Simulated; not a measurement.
The system is CsBr.

```
Cs Br
1.0
     4.32562    0.00000    0.00000
     0.00000    4.32562    0.00000
     0.00000    0.00000    4.32562
Cs Br
1 1
Direct
  0.00000 0.00000 0.00000
  0.50000 0.50000 0.50000
```

The cell comes from a database or a generator and needn't be the stable form of this composition.

- Program: an electronic-structure code
- Task: relaxation of cell and atoms
- Functional: PBE
- Potentials or basis: built-in PAW
- Cutoff: 420 eV (not typed: the program's choice for these potentials)
- k mesh: 6 × 6 × 6
- Occupations: fermi-dirac, width 0.05 eV
- Spin: no spin polarisation

At the start: volume 40.47 Å³/atom.

Problem. How do energy, volume and symmetry change on relaxing?

Solution. It ends after 4 steps and the volume is 42.20 Å³/atom (+4.3 %); space group Pm-3m (No. 221, to 0.05 Å).

The path:
```csv
step,energy change (eV),largest force (eV/Å),volume (Å³)
1,0.0000,0.0000,80.94
2,-0.0039,0.0000,82.25
3,-0.0065,0.0000,84.40
4,-0.0066,0.0000,84.40
```

Final structure:
```xyz
2
Lattice="4.3865 0.0000 0.0000 0.0000 4.3865 0.0000 0.0000 0.0000 4.3865" Properties=species:S:1:pos:R:3 pbc="T T T"
Cs    0.0000    0.0000    0.0000
Br    2.1933    2.1933    2.1933
```

Caveat: the plane-wave basis is chosen anew once the cell has moved, so the energies of steps on either side of that aren't comparable.

Cost: the PBE cell relaxation behind this (2 atoms in its input) took 2.8 s of wall time on 2 threads of Arm Neoverse V2, with a peak memory of 0.33 GiB. Launch command: `dft run input.yaml --threads 2 --pin off --max-ram 5632MiB --backend cpu --events-out ev --progress --plain --runs-dir out`. The host was shared with other jobs. The program was a development build.
